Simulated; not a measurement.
# AgI: computed DOS

Space group Fm-3m (No. 225). a = 6.067 Å, b = 6.067 Å, c = 6.067 Å, α = 90.00°, β = 90.00°, γ = 90.00°
```tsv
atom	site	symmetry	x	y	z
Ag	4a	m-3m	0.0000	0.0000	0.0000
I	4b	m-3m	0.5000	0.0000	0.0000
```

The runs use the primitive cell with vectors (0.000, 3.034, 3.034), (3.034, 0.000, 3.034), (3.034, 3.034, 0.000) Å, to which the k mesh refers.

The cell is COD entry 1509386, as deposited and not checked against the literature; nothing was relaxed.

Spin–orbit coupling is left out, though it moves levels of the heavy atoms by tenths of an eV or more.

Level of theory: DFT, PBEsol, all-electron LAPW, scalar-relativistic.

The runs use a Γ-centred 8×8×8 k mesh, Fermi–Dirac smearing of 0.02 eV, basis error target 0.25 meV/atom, no spin polarisation.

States per eV and cell, averaged over 0.4 eV, from -5.3 to 5.3 eV, with energies (bin centres) from the valence-band top; empty bins are left out. The partial columns, the largest 3 alone, are projections on Löwdin-orthogonalised atomic shells (those that the program's projection atoms carry: the occupied ones and, for some elements, an empty d or f shell; other empty shells have no column), summed over atoms of an element. Weights on diffuse s and p shells depend on that basis and aren't pure angular character.

```
E (eV)  total  Ag 4d  I 5p  Ag 5s
  -5.2   0.21   0.04  0.13   0.05
  -4.8   1.93   0.48  1.11   0.32
  -4.4   2.45   0.75  1.43   0.24
  -4.0   6.78   4.21  2.48   0.04
  -3.6   3.35   2.56  0.75   0.01
  -3.2   8.50   8.27  0.18   0.01
  -2.8   4.75   4.05  0.48   0.18
  -2.4   2.85   1.61  0.96   0.20
  -2.0   1.67   0.65  0.90   0.07
  -1.6   2.08   0.65  1.32   0.06
  -1.2   1.94   0.53  1.33   0.04
  -0.8   1.61   0.46  1.09   0.02
  -0.4   1.54   0.44  1.06   0.01
   0.0   0.34   0.10  0.24   0.00
   0.8   0.03   0.00  0.00   0.03
   1.2   0.15   0.00  0.02   0.12
   1.6   0.25   0.00  0.04   0.18
   2.0   0.38   0.00  0.07   0.25
   2.4   0.55   0.01  0.11   0.33
   2.8   0.91   0.01  0.20   0.52
   3.2   1.19   0.02  0.26   0.60
   3.6   1.48   0.01  0.22   0.52
   4.0   0.06   0.00  0.01   0.01
   4.4   0.28   0.00  0.03   0.05
   4.8   0.98   0.00  0.07   0.13
   5.2   1.21   0.00  0.06   0.10
```

Which of the resolved shells contributes most in the top eV of the valence band?

I 5p, with 68 % of all states there; Ag 4d follows with 29 %.

Where is the centre of the filled Ag 4d states between -14 eV and the top of the filled states?

-3.16 eV from the valence-band top.

The run behind this (2 atoms in its input) took 18 s (wall time) on one thread of Arm Neoverse V2, with a peak memory of 0.35 GiB. The command was `dft run input.yaml --threads 1 --pin off --max-ram 3072MiB --backend cpu --events-out ev --progress --plain --runs-dir out`. The host was shared, so the time is rough. The program was a development build.
